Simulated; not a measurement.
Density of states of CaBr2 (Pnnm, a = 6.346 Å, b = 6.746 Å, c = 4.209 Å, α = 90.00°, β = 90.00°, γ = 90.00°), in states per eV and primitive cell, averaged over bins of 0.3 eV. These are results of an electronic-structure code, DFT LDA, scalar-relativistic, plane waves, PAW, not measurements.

Cutoff 420 eV; k points 4×4×6 on the computed 6-atom cell (Γ-centred); Gaussian smearing, width 0.02 eV; no spin polarisation.

The cell is relaxed at this level. The states (both spins) are summed by tetrahedra on a 6×6×9 mesh at the self-consistent density. Energies are bin centres; the table starts no lower than −8 eV and ends at 6 eV, or lower where the solved bands end.

The gap is 4.27 eV at this level, with the zero inside it.

| E − E_F (eV) | total | Br 4p | Ca 4s | Br 4s | Ca 3p |
| --- | --- | --- | --- | --- | --- |
| -5.10 | 0.80 | 0.68 | 0.10 | 0.01 | 0.00 |
| -4.80 | 7.16 | 6.24 | 0.70 | 0.07 | 0.03 |
| -4.50 | 5.48 | 5.04 | 0.27 | 0.04 | 0.03 |
| -4.20 | 8.73 | 8.31 | 0.14 | 0.04 | 0.05 |
| -3.90 | 6.66 | 6.32 | 0.11 | 0.03 | 0.03 |
| -3.60 | 13.00 | 12.42 | 0.10 | 0.03 | 0.06 |
| -3.30 | 12.88 | 12.38 | 0.05 | 0.02 | 0.06 |
| -3.00 | 8.38 | 8.16 | 0.03 | 0.01 | 0.03 |
| -2.70 | 5.58 | 5.46 | 0.01 | 0.01 | 0.01 |
| -2.40 | 11.11 | 10.89 | 0.02 | 0.01 | 0.01 |
| -2.10 | 0.22 | 0.21 | 0.00 | 0.00 | 0.00 |
| -1.80 | 0.00 | 0.00 | 0.00 | 0.00 | 0.00 |
| -1.50 | 0.00 | 0.00 | 0.00 | 0.00 | 0.00 |
| -1.20 | 0.00 | 0.00 | 0.00 | 0.00 | 0.00 |
| -0.90 | 0.00 | 0.00 | 0.00 | 0.00 | 0.00 |
| -0.60 | 0.00 | 0.00 | 0.00 | 0.00 | 0.00 |
| -0.30 | 0.00 | 0.00 | 0.00 | 0.00 | 0.00 |
| 0.00 | 0.00 | 0.00 | 0.00 | 0.00 | 0.00 |
| 0.30 | 0.00 | 0.00 | 0.00 | 0.00 | 0.00 |
| 0.60 | 0.00 | 0.00 | 0.00 | 0.00 | 0.00 |
| 0.90 | 0.00 | 0.00 | 0.00 | 0.00 | 0.00 |
| 1.20 | 0.00 | 0.00 | 0.00 | 0.00 | 0.00 |
| 1.50 | 0.00 | 0.00 | 0.00 | 0.00 | 0.00 |
| 1.80 | 0.00 | 0.00 | 0.00 | 0.00 | 0.00 |
| 2.10 | 0.03 | 0.00 | 0.00 | 0.00 | 0.00 |
| 2.40 | 1.07 | 0.00 | 0.04 | 0.00 | 0.00 |
| 2.70 | 5.15 | 0.03 | 0.18 | 0.05 | 0.00 |
| 3.00 | 7.75 | 0.07 | 0.26 | 0.08 | 0.00 |
| 3.30 | 10.80 | 0.13 | 0.44 | 0.11 | 0.00 |
| 3.60 | 9.74 | 0.17 | 0.56 | 0.13 | 0.00 |
| 3.90 | 8.58 | 0.16 | 0.59 | 0.12 | 0.00 |
| 4.20 | 6.08 | 0.17 | 0.89 | 0.15 | 0.00 |
| 4.50 | 7.15 | 0.17 | 0.49 | 0.07 | 0.00 |
| 4.80 | 7.63 | 0.25 | 0.47 | 0.07 | 0.00 |
| 5.10 | 4.09 | 0.15 | 0.23 | 0.03 | 0.00 |
| 5.40 | 5.45 | 0.26 | 0.41 | 0.05 | 0.00 |
| 5.70 | 5.38 | 0.25 | 0.50 | 0.05 | 0.00 |

The columns after the total are the main Löwdin projections on the occupied valence shells of the potentials; 1 other is left out. The rest of the total lies in those, in shells that are empty in the free atom, which aren't projected, and between the atoms.

Cost: 1 run of about 1.9 core-minutes, on Arm Neoverse V1 (shared hosts).